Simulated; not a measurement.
Space group Pm-3m (No. 221). a = 3.856 Å, b = 3.856 Å, c = 3.856 Å, α = 90.00°, β = 90.00°, γ = 90.00°
```csv
atom,site,symmetry,x,y,z
Cd,1a,m-3m,0.0000,0.0000,0.0000
Ni,3c,4/mm.m,0.0000,0.5000,0.5000
N,1b,m-3m,0.5000,0.5000,0.5000
```

Equation of state of this CdNi3N structure (not necessarily the ground state), with shape and atoms relaxed at each volume where symmetry leaves them free. It has no gap at any of these volumes. Level of theory: DFT PBE, scalar-relativistic, plane waves, PAW.

Plane waves to 420 eV, a k mesh through Γ of 10×10×10 on the computed 5-atom cell and Gaussian smearing (0.10 eV); no spin polarisation.

```tsv
V (Å³/atom)	E − E(largest V) (meV/atom)	P (GPa)
10.094	66.01	31.86
10.438	8.92	21.69
10.782	-28.11	13.16
11.127	-48.36	6.01
11.471	-54.51	0.01
11.815	-48.88	-5.01
12.159	-33.34	-9.22
12.618	0.00	-13.79
```

Problem. Fit a third-order Birch–Murnaghan equation to E(V).

Solution. V0 = 11.47 Å³/atom, B0 = 183 GPa, B0' = 4.9.

Wall-clock times with 5 atoms in the input, where recorded: PBE single point (7 runs), 6.5 to 7.7 s each; PBE cell relaxation, 31 s. They ran on one thread (processor not recorded). Each time covers all that its run computed. The program was a development build.
